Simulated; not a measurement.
# Ga2AsP: response to a stretch of c alone

An exercise on one series of results from a longer session: the logs are not shown, and one member is left open.

Computed with an electronic-structure code (DFT PBEsol, scalar-relativistic, plane waves, PAW, unless a step's input says otherwise).

2 further runs of the same task are left out: 2 set aside as unsound or not needed.

## The structure to begin with

Symmetry: R3m, No. 160, trigonal system. The conventional cell has a = 3.922 Å, b = 3.922 Å, c = 19.226 Å, α = 90.00°, β = 90.00°, γ = 120.00°. Around Ga (site symmetry 3m) lie 3 P at 2.39 Å and 1 As at 2.45 Å. Ga (site symmetry 3m) is surrounded by 1 P at 2.36 Å and 3 As at 2.42 Å. P (site symmetry 3m) is surrounded by 4 Ga at 2.36 to 2.39 Å. Around As (site symmetry 3m) lie 4 Ga at 2.42 to 2.45 Å.

Structure file:

```cif
data_structure
_symmetry_space_group_name_H-M 'P 1'
_symmetry_Int_Tables_number 1
_cell_length_a 3.9222
_cell_length_b 3.9222
_cell_length_c 19.2259
_cell_angle_alpha 90.000
_cell_angle_beta 90.000
_cell_angle_gamma 120.000
_cell_volume 256.13
loop_
_atom_site_label
_atom_site_type_symbol
_atom_site_fract_x
_atom_site_fract_y
_atom_site_fract_z
_atom_site_occupancy
Ga1 Ga 0.00000 0.00000 0.00250 1
Ga2 Ga 0.33333 0.66667 0.16409 1
Ga3 Ga 0.66667 0.33333 0.33583 1
Ga4 Ga 0.00000 0.00000 0.49742 1
Ga5 Ga 0.33333 0.66667 0.66916 1
Ga6 Ga 0.66667 0.33333 0.83075 1
P1 P 0.33333 0.66667 0.04156 1
P2 P 0.00000 0.00000 0.37489 1
P3 P 0.66667 0.33333 0.70822 1
As1 As 0.66667 0.33333 0.20853 1
As2 As 0.33333 0.66667 0.54186 1
As3 As 0.00000 0.00000 0.87519 1
```

It goes back to an entry of the Materials Project, which need not be the stable form.

Set-up of the first run:

Contents of input.yaml:

```yaml
crystal:
  lattice:
    - [3.9221596169, 0.0, 0.0]
    - [-1.9610798085, 3.396689866, 0.0]
    - [0.0, 0.0, 19.2258830793]
  atoms:
    - { symbol: Ga, position: [0.0, 0.0, 0.0024966174] }
    - { symbol: Ga, position: [0.3333333333, 0.6666666667, 0.1640880277] }
    - { symbol: Ga, position: [0.6666666667, 0.3333333333, 0.3358299507] }
    - { symbol: Ga, position: [0.0, 0.0, 0.497421361] }
    - { symbol: Ga, position: [0.3333333333, 0.6666666667, 0.669163284] }
    - { symbol: Ga, position: [0.6666666667, 0.3333333333, 0.8307546943] }
    - { symbol: P, position: [0.3333333333, 0.6666666667, 0.0415557184] }
    - { symbol: P, position: [0.0, 0.0, 0.3748890517] }
    - { symbol: P, position: [0.6666666667, 0.3333333333, 0.708222385] }
    - { symbol: As, position: [0.6666666667, 0.3333333333, 0.2085263133] }
    - { symbol: As, position: [0.3333333333, 0.6666666667, 0.5418596466] }
    - { symbol: As, position: [0.0, 0.0, 0.8751929799] }
basis:
  ecutwfc: 420
kpoints:
  mp_grid: { grid: [12, 12, 2] }
hamiltonian:
  xc: pbesol
scf:
  occupations: { method: gaussian, width: 0.02 }
output:
  forces: true
  stress: true
  eigenvalues: true
```

Command:

```sh
$ dft run input.yaml --threads 1 --pin off --max-ram 2560MiB --backend cpu --events-out ev --progress --plain --runs-dir out
```

Among the steps run: The unstrained reference; Band edges over the zone; At -1.5 %; Seeking the band edges at -1.5 %; The cell strained by +1.5 %; Band edges over the zone at +1.5 %; The cell strained by -3.0 %; Seeking the band edges at -3.0 %; Strain +3.0 %; The gap over the whole zone at +3.0 %; Strain -4.5 %; The gap over the whole zone at -4.5 %.

One table of the session follows, with a row left open; its other results are not shown here.

Lengths are those of the vectors of the cell that was run; stresses in GPa:

| strain (%) | ΔE (meV/atom) | c (Å) | gap (eV) |
| --- | --- | --- | --- |
| -4.5 | 22.7 | 18.361 | 0.66 |
| -3.0 | ? | ? | ? |
| -1.5 | 2.4 | 18.937 | 1.00 |
| +0.0 | 0.0 | 19.226 | 0.96 |
| +1.5 | 2.3 | 19.514 | 0.82 |
| +3.0 | 9.0 | 19.803 | 0.65 |

Estimate the missing values for strain (%) = -3.0.

Worked estimate for «ΔE (meV/atom)». A straight line through the neighbours (-4.5, 22.7) and (-1.5, 2.4) gives 22.7 + (2.4 − 22.7) × (-3.0 + 4.5) / (-1.5 + 4.5) = 12.5; a parabola fitted to 3 rows on both sides gives 10.0.

**Answer.** ΔE (meV/atom): 9.9; c (Å): 18.649; gap (eV): 0.84. In «ΔE (meV/atom)» the line misses by +2.6 and the parabola by +0.1.

ΔE is over the unstrained cell. Stress in GPa, positive in compression, on the Cartesian axes of the input. Gaps are Kohn-Sham gaps over the whole zone.

Caveats from the session: The gap runs from 0.66 eV at -4.5 % through 0.96 to 0.65 eV at +3.0 %. Warnings in the runs' records: stress scf threshold loose.

Run times: 12 of the runs behind this (inputs of 12 atoms) took 38 s to 3.1 min of wall time each (median 2.2 min), on one thread of Intel Xeon 6975P-C (Granite Rapids). For example: PBEsol single point, 38 s; PBEsol relaxation (5 runs), 2.1 to 3.1 min each. The times give a sense of scale, and aren't a controlled comparison. The hosts were shared, so the times are rough. The program was a development build.
